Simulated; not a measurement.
Na₄BeAlSi₄ClO₁₂: field gradients at two levels of theory

Cell: an entry of the Crystallography Open Database (COD), ions relaxed with PBE at fixed cell.

Space group I-4 (No. 82); a = 8.6400, c = 8.8730 Å.

| site | Wyckoff | site symmetry | x | y | z |
| --- | --- | --- | --- | --- | --- |
| Na | 8g | 1 | 0.1519 | 0.1960 | 0.1795 |
| Be | 2c | -4.. | 0.0000 | 0.5000 | 0.2500 |
| Al | 2d | -4.. | 0.5000 | 0.0000 | 0.2500 |
| Si | 8g | 1 | 0.0142 | 0.2538 | 0.4958 |
| Cl | 2a | -4.. | 0.0000 | 0.0000 | 0.0000 |
| O12 | 8g | 1 | 0.1509 | 0.1327 | 0.4379 |
| O16 | 8g | 1 | 0.3476 | 0.0412 | 0.6495 |
| O20 | 8g | 1 | 0.4185 | 0.1470 | 0.1372 |

One atom of each set is listed; the run and its k-mesh use a cell of 23 atoms with edges of 7.55, 7.55, 7.55 Å.

First run. The numbers come from a DFT calculation (PBE, plane waves and PAW, scalar-relativistic, 420 eV cutoff, Γ-centred 4×4×4 k-points, Fermi–Dirac smearing 0.02 eV).

```csv
site,V_zz (10²¹ V/m²),η
Na,-0.58,0.23
Be,-0.031,0.00
Al,-0.41,0.00
Si,-2.95,0.70
Cl,0.44,0.00
O12,8.33,0.28
O16,5.97,0.11
O20,6.32,0.46
```

Second run. The same atoms and settings, except that the gradients are read without the response of the frozen cores to their surroundings (frozen_core: stored), which the first run includes.

Problem. Given the first result, estimate the second.

Solution. 

| site | V_zz | η | change of V_zz |
| --- | --- | --- | --- |
| Na | -0.58 | 0.21 | 0.00 |
| Be | -0.037 | 0.00 | -0.01 |
| Al | -0.34 | 0.00 | +0.07 |
| Si | -2.75 | 0.70 | +0.20 |
| Cl | 0.43 | 0.00 | -0.01 |
| O12 | 8.59 | 0.28 | +0.26 |
| O16 | 6.17 | 0.11 | +0.20 |
| O20 | 6.52 | 0.46 | +0.20 |

The largest change of V_zz is on O12, from 8.33 to 8.59. In per cent, |V_zz| changes by -1 on Na, -7 on Si, +3 on O (all sites that start above 0.5).

Cost: of two timed runs behind this (inputs of 23 atoms), the shorter needed 32 s of wall time and the longer 98 s, on one thread of AMD EPYC 9R14 (Zen 4). Launch command: `dft run input.yaml --threads 1 --pin off --max-ram 3072MiB --backend cpu --events-out ev --progress --plain --runs-dir out`. The hosts were shared, and the program was a development build.
